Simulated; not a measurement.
**GaAs under changes of volume**

One of the cells (19.890 Å³/atom); the others are scaled copies at fixed shape and fractional positions:

```
As Ga
1.0
     2.67506    0.00000    0.00000
     0.00000    5.26948    0.00000
     0.00000    0.00000    2.82210
As Ga
1 1
Direct
  0.00000 0.00000 0.00061
  0.00000 0.50000 0.64939
```

Measurements of this composition are mostly on another form, of space group No. 216.

* Program: an electronic-structure code
* Functional: LDA
* Potentials or basis: all-electron LAPW, scalar-relativistic
* Cutoff: 259 eV (chosen from the basis error)
* Basis error allowed: 0.001 eV/atom
* k mesh: 10 × 5 × 9
* Occupations: fermi-dirac, width 0.05 eV
* Spin: no spin polarisation

```tsv
volume (Å³/atom)	energy over the lowest point (meV/atom)	pressure (GPa)	largest force (eV/Å)
18.697	0.00	-1.5	0.074
19.095	5.38	-2.9	0.083
19.493	14.01	-4.1	0.091
19.890	25.54	-5.2	0.098
20.288	39.67	-6.2	0.104
20.686	56.10	-7.1	0.110
21.084	?	?	?
```

Task: What does the run at 21.084 Å³/atom give?

Result: Energy over the lowest point 74.59 meV/atom; pressure -7.8 GPa; largest force 0.115 eV/Å.

Worked out: A Birch-Murnaghan fit of order 3 (a polynomial in V^(-2/3)) to the other rows has its minimum at 18.33 Å³/atom, just outside them, with B0 = V·E''(V) = 76 GPa and B' = 4.4 at fixed shape and positions, which overstates the stiffness. It gives 74.58 meV/atom at 21.084 Å³/atom, against the run's 74.59, and -dE/dV = -7.8 GPa, against -7.8.

Energies are extrapolated to zero smearing.

Timing: 7 timed runs behind this (LDA single point; inputs of 2 atoms) took 44 to 47 s of wall time each (median 46 s), on one thread of Arm Neoverse V1. Launch command: `dft run input.yaml --threads 1 --pin off --max-ram 3072MiB --backend cpu --events-out ev --progress --plain --runs-dir out`. The hosts were shared, so the times are rough. The program was a development build.
